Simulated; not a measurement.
A 3-atom cell of CdF2 started from a crystallographic database, relaxed with r2SCAN+rVV10, was run in a PAW code under altered settings. All numbers are computed, without spin polarisation but where a row says otherwise.

```xyz
3
Lattice="0.0000 2.6826 2.6826 2.6826 0.0000 2.6826 2.6826 2.6826 0.0000" Properties=species:S:1:pos:R:3 pbc="T T T"
Cd    0.0000    0.0000    0.0000
F     1.3413    1.3413    1.3413
F     4.0239    4.0239    4.0239
```

The base run's other keys:
```yaml
kpoints:
  mp_grid: { grid: [6, 6, 6] }
hamiltonian:
  xc: pbe
scf:
  occupations: { method: fixed }
  n_extra_bands: 4
```

It takes 6 iterations with 749 plane waves at 420 eV and 16 k points, and leaves a mean stress of +7.01 GPa. The gap over this mesh is 3.167 eV. It ran on 4 threads of Arm Neoverse N1, on a shared host.

Outcomes, with energy and stress as changes against the base:

| setting | outcome | ΔF (meV/atom) | Δ mean stress (GPa) | gap on the mesh (eV) | iterations | wall time |
| --- | --- | --- | --- | --- | --- | --- |
| scf.occupations: methfessel_paxton 0.2 | converged | 0.0 | 0.00 | 3.167 | 5 | 0.58 s |
| scf.n_extra_bands: 0 | converged | 0.0 | 0.00 | 3.167 | 6 | 0.57 s |
| basis.ecutrho_ratio: 8 | converged | 0.0 | 0.00 | 3.167 | 6 | 0.67 s |
| scf.mixing.ndim: 30 | converged | 0.0 | 0.00 | 3.167 | 6 | 0.6 s |
| basis.xc_grid: 1 | converged | 0.0 | 0.00 | 3.167 | 6 | 0.58 s |
| basis.ecutwfc: 900 | converged | -5.8 | -0.02 | 3.167 | 6 | 1.1 s |
| scf.convergence.dr2_threshold: 0.0001 | converged, warned | 0.0 | 0.0 | 3.167 | 6 | 0.66 s |
| scf.n_extra_bands: 24 | converged | 0.0 | 0.00 | 3.167 | 6 | 0.76 s |
| scf.mixing.ndim: 2 | converged | 0.0 | 0.00 | 3.167 | 6 | 0.59 s |
| scf.mixing.preconditioner: none | converged | 0.0 | 0.00 | 3.167 | 6 | 0.61 s |
| hamiltonian.xc: lda | converged | – | -11.42 | 2.877 | 6 | 0.62 s |
| scf.eigensolver.kind: dense | converged | 0.0 | 0.00 | 3.167 | 6 | 19 s |
| hamiltonian.xc: pbesol | converged | – | -5.85 | 3.000 | 6 | 0.68 s |
| scf.mixing.beta: 1.9 | refused | – | – | – | – | 0.03 s |

A dash marks a value that wasn't obtained or can't be compared. Stress is positive in compression. The base took 0.61 s.

- basis.ecutwfc: 900. 2421 plane waves in place of 749. The free energy moves by -5.8 meV an atom, the mean stress by -0.02 GPa and the gap on the mesh by 0.000 eV (to 3.167). The base cutoff was converged to that degree.
- scf.convergence.dr2_threshold: 0.0001. It converges in 6 iterations, as the base does. Even so loose a threshold leaves the results unchanged here, which can't be counted on. Warned: force scf threshold loose, stress scf threshold loose.
- hamiltonian.xc: lda. The mean stress moves by -11.42 GPa and the gap on the mesh by -0.290 eV (to 2.877). It's another functional on the same cell, so totals aren't comparable.
- hamiltonian.xc: pbesol. The mean stress moves by -5.85 GPa and the gap on the mesh by -0.167 eV (to 3.000). It's another functional on the same cell, so totals aren't comparable.
- scf.mixing.beta: 1.9. The program doesn't start. Error: invalid value for `scf.mixing.beta`: must be finite and in (0, 1]; got 1.9

Within 1 meV an atom, 0.1 GPa and 0.005 eV of the base stay: scf.occupations: methfessel_paxton 0.2; scf.n_extra_bands: 0; basis.ecutrho_ratio: 8; scf.mixing.ndim: 30; basis.xc_grid: 1; scf.convergence.dr2_threshold: 0.0001; scf.n_extra_bands: 24; scf.mixing.ndim: 2; scf.mixing.preconditioner: none; scf.eigensolver.kind: dense.

The runs are scalar-relativistic, without spin-orbit coupling.
